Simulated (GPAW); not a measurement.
Runs of GPAW 26.7.0 on Sn. It takes space group I4_1/amd (No. 141, tetragonal). The conventional cell has a = 5.880 Å, b = 5.880 Å, c = 3.199 Å, α = 90.00°, β = 90.00°, γ = 90.00°. Sn (site symmetry -4m2) is surrounded by 6 Sn at 3.05 to 3.20 Å. 

| task | level | potentials or basis | cell | k mesh | cutoff (eV) | maxiter | optimizer | fmax | max steps | convergence | gap on the mesh (eV) | pressure (GPa) | relaxed volume (Å³/atom) |
| --- | --- | --- | --- | --- | --- | --- | --- | --- | --- | --- | --- | --- | --- |
| relaxation of cell and atoms | PBEsol+D3(BJ) | PAW data sets generated in the run's folder for this functional, pw | relaxed | 7 × 7 × 7 | 600 | 150 | BFGS | 0.02 eV/Å | 60 | density=1e-05 forces=0.0001 | none | 0.1 | (a) |
| relaxation of cell and atoms | PBEsol+D4 | PAW data sets generated in the run's folder for this functional, pw | relaxed | 7 × 7 × 7 | 600 | 150 | BFGS | 0.02 eV/Å | 60 | density=1e-05 forces=0.0001 | none | 0.0 | 25.99 |
| single point | LDA | the program's PAW data sets (release 1.2.1) made for this functional, pw | as given | 8 × 8 × 8 | 500 | 120 | - | - | - | default | none | -3.6 | - |
| relaxation of cell and atoms | PBEsol | PAW data sets generated in the run's folder for this functional, pw | relaxed | 7 × 7 × 7 | 600 | 150 | BFGS | 0.02 eV/Å | 60 | density=1e-05 forces=0.0001 | none | -0.1 | 26.70 |
| relaxation of cell and atoms | PBEsol+D3(BJ)+ATM | PAW data sets generated in the run's folder for this functional, pw | relaxed | 7 × 7 × 7 | 600 | 150 | BFGS | 0.02 eV/Å | 60 | density=1e-05 forces=0.0001 | none | 0.0 | 25.63 |
| relaxation of cell and atoms | PBEsol+D3 | PAW data sets generated in the run's folder for this functional, pw | relaxed | 7 × 7 × 7 | 600 | 150 | BFGS | 0.02 eV/Å | 60 | density=1e-05 forces=0.0001 | none | 0.0 | (b) |

Alike in all rows: no spin polarisation; smearing fermi-dirac 0.05 eV.

Fill in the values left out.

(a) 25.53; (b) 26.33.

Caveats: the real-space grid changes only in steps as the cell moves (some runs); pairwise dispersion overbinds metals, which lowers pressure and volume (some runs); the cutoff is short for stress and forces, so pressures can be off by a GPa or more (some runs).

A k mesh can miss the band edges, and the runs leave out spin-orbit coupling on Sn.

A gap of «none» marks a metal or a gap under the smearing width.

Timing: 6 timed runs behind this (inputs of 2 atoms) took 27 s to 3.1 min of wall time each (median 2.9 min), on one thread of Arm Neoverse V1 or Arm Neoverse V2. Of these: LDA single point, 27 s; PBEsol+D3 cell relaxation, 2.6 min; PBEsol+D4 cell relaxation, 2.8 min; PBEsol cell relaxation, 3 min; PBEsol+D3(BJ) cell relaxation, 3.1 min. The times give a sense of scale, and aren't a controlled comparison. The hosts were shared with other jobs.
